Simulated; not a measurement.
## InGaP2: the change of force along direction with displacement

All atoms of one element of a crystal moved along a line, all else fixed, by plane-wave density functional theory with PAW datasets, free energies less that of the undisturbed cell, pressure positive in compression; scalar-relativistic. The results are calculated, by an electronic-structure code.

The cell before atoms are moved (space group R3m, No. 160):
```
CELL_PARAMETERS angstrom
2.02740 1.17050 6.63430
-2.02740 1.17050 6.63430
0.00000 -2.34100 6.63430
ATOMIC_POSITIONS crystal
In 0.50020 0.50020 0.50020
Ga 0.00020 0.00020 0.00020
P 0.11960 0.11960 0.11960
P 0.63000 0.63000 0.63000
```

Settings of every row: functional LDA; dispersion none; spin none; wave cutoff 300 eV; k mesh 6x6x6; occupations gaussian; smearing width 0.03 eV; k shift 0x0x0; start as given; moved element P; direction 0, 0, -1 Cartesian unit vector.

Limits: coarse k mesh; cutoff under the advised one; reference crystal is not relaxed; the cell comes from a prototype or a list of computed structures and needn't be the stable phase.

```csv
row,displacement (Å),force along direction (eV/Å summed over the moved atoms),energy change (eV a cell),pressure (GPa)
1,-0.3,2.74,0.5137,-2.752
2,-0.225,2.41,0.3193,-3.333
3,-0.15,1.87,0.1575,-3.854
4,-0.075,1.10,0.0448,-4.239
5,0,0.05,0,-4.397
6,0.075,?,?,?
7,0.15,-3.03,0.2053,-3.673
8,0.225,-5.18,0.5099,-2.577
9,0.2625,-6.44,0.7273,-1.79
10,0.3,-7.86,0.9949,-0.82
```

Question: what force along direction should row 6 give?

Worked fit of force along direction. Take t = displacement, in Å. The shown rows have t = -0.3, -0.225, -0.15, -0.075, 0, 0.15, 0.225, 0.2625, 0.3. Least squares give force along direction = 0.042 − 17.209 × t − 28.67 × t² eV/Å summed over the moved atoms; a straight line predicts inner rows, each left out in turn, worse (root mean square 0.88 against 0.11 eV/Å summed over the moved atoms). The rows lie off it by 0.12, -0.05, -0.11, -0.07, 0.01, 0.15, 0.10, 0.01, -0.16 (root mean square 0.1 eV/Å summed over the moved atoms), a smooth pattern that one more power would take up: the form is only approximate. The withheld row has t = 0.075, so the fit gives 0.042 − 17.209 × (0.075) − 28.67 × (0.075)² = -1.41 eV/Å summed over the moved atoms.

The calculation gave -1.31 eV/Å summed over the moved atoms. The fit lies 0.10 eV/Å summed over the moved atoms (7.6 % of the value, 0.94 % of the column's range) below it; its largest miss of a shown row is 0.16 eV/Å summed over the moved atoms.

The other values of row 6: energy change 0.0451 eV a cell; pressure -4.241 GPa.
